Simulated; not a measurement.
## Coordination and Na-23 quadrupole coupling in Na₃InCl₆

Cell: a computed structure from the Materials Project (it need not be an observed phase).

Space group P-31c (No. 163); a = 6.8924, c = 12.3946 Å, γ = 120.00°.

```csv
site,Wyckoff,site symmetry,x,y,z
Na1,4f,3..,0.3333,0.6667,0.0394
Na3,2a,3.2,0.0000,0.0000,0.7500
In,2d,3.2,0.3333,0.6667,0.7500
Cl,12i,1,0.3630,0.0461,0.1283
```

One atom of each set is listed.

Method: Kohn–Sham DFT, PBE, plane waves and PAW, scalar-relativistic, 420 eV cutoff, Γ-centred 5×5×3 k-points, Fermi–Dirac smearing 0.02 eV.

Q(Na-23) = 104.0 mb.

Question: Order the Na environments from the weakest to the strongest quadrupole coupling.
A. Na1: 6 Cl at 2.75–2.91 Å
B. Na3: 6 Cl at 2.80 Å

Answer: B (0.282 MHz, η = 0.00), A (0.529 MHz, η = 0.00).

An axis of threefold or higher order runs through Na3 and Na1, so V_zz lies along it and η is zero. Like point charges on the first shell alone (each adding as 1/d³) would put Na3 above Na1: the covalent part of each bond and the atoms beyond the first shell count as well.

Time and hardware: the run behind this (20 atoms in its input) took 49 s (wall time) on one thread of Intel Xeon Platinum 8488C (Sapphire Rapids). The host was shared with other jobs. The program was a development build.
